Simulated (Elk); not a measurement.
Ru in Elk: tuning threads

Input of the first run (threads 56); the others differ in this setting and in those tied to it:

The input elk.in:

```
tasks
  0

xctype
  20

rgkmax
  8.0

gmaxvr
  14.0

lmaxapw
  9

lmaxo
  8

nrmtscf
  1.5

nempty
  8

epspot
  1e-06

epsengy
  1e-05

maxscl
  120

stype
  3

swidth
  0.001837466

tforce
  .true.

sppath
  './'

avec
  5.11322094801 0.00000000000 0.00000000000
  -2.55661047401 4.42817923622 0.00000000000
  0.00000000000 0.00000000000 8.09161829304

atoms
  1
  'Ru.in'
  2
  0.6666666667 0.3333333333 0.7500000000   0.000 0.000 0.000
  0.3333333333 0.6666666667 0.2500000000   0.000 0.000 0.000

ngridk
  11 11 6
```

File Ru.in:

```
 'Ru'                                       : spsymb
 'ruthenium'                                : spname
  -44.0000                                  : spzn
   184239.3393                              : spmass
  0.301511E-06    2.3900    45.0592    600    : rminsp, rmt, rmaxsp, nrmt
  15                                        : nstsp
   1   0   1   2.00000  T                   : nsp, lsp, ksp, occsp, spcore
   2   0   1   2.00000  T
   2   1   1   2.00000  T
   2   1   2   4.00000  T
   3   0   1   2.00000  T
   3   1   1   2.00000  T
   3   1   2   4.00000  T
   3   2   2   4.00000  T
   3   2   3   6.00000  T
   4   0   1   2.00000  F
   4   1   1   2.00000  F
   4   1   2   4.00000  F
   4   2   2   4.00000  F
   4   2   3   3.00000  F
   5   0   1   1.00000  F
   1                                        : apword
    0.1500   0  F                           : apwe0, apwdm, apwve
   0                                        : nlx
   6                                        : nlorb
   0   2                                    : lorbl, lorbord
    0.1500   0  F                           : lorbe0, lorbdm, lorbve
    0.1500   1  F
   1   2                                    : lorbl, lorbord
    0.1500   0  F                           : lorbe0, lorbdm, lorbve
    0.1500   1  F
   2   2                                    : lorbl, lorbord
    0.1500   0  F                           : lorbe0, lorbdm, lorbve
    0.1500   1  F
   0   2                                    : lorbl, lorbord
    0.1500   0  F                           : lorbe0, lorbdm, lorbve
   -2.8048   0  T
   1   2                                    : lorbl, lorbord
    0.1500   0  F                           : lorbe0, lorbdm, lorbve
   -1.6670   0  T
   2   2                                    : lorbl, lorbord
    0.1500   0  F                           : lorbe0, lorbdm, lorbve
   -0.1922   0  T
```

Potentials or basis: APW+lo.

The run is started by

```sh
$ OMP_NUM_THREADS=56 elk
```

Hardware: Arm Neoverse N1.

```csv
threads,energy less the last converged row (meV/atom),SCF cycles,wall time (s),peak memory (GiB)
56,0.00,17,6.3,0.61
32,0.00,17,5.8,0.37
16,0.00,17,7.2,0.23
8,0.00,17,11,0.15
4,0.00,17,19,0.11
2,0.00,17,36,0.08
1,0.00,17,69,0.07
```

Fastest here: 32 (5.8 s), level within noise with 56; slowest of those that converged: 1 (69 s). These are single runs, one after another on one machine, so differences under about a fifth mean little.

Caveat: with lmaxo under 10 this program's forces and energies of distorted or low-symmetry cells aren't converged.
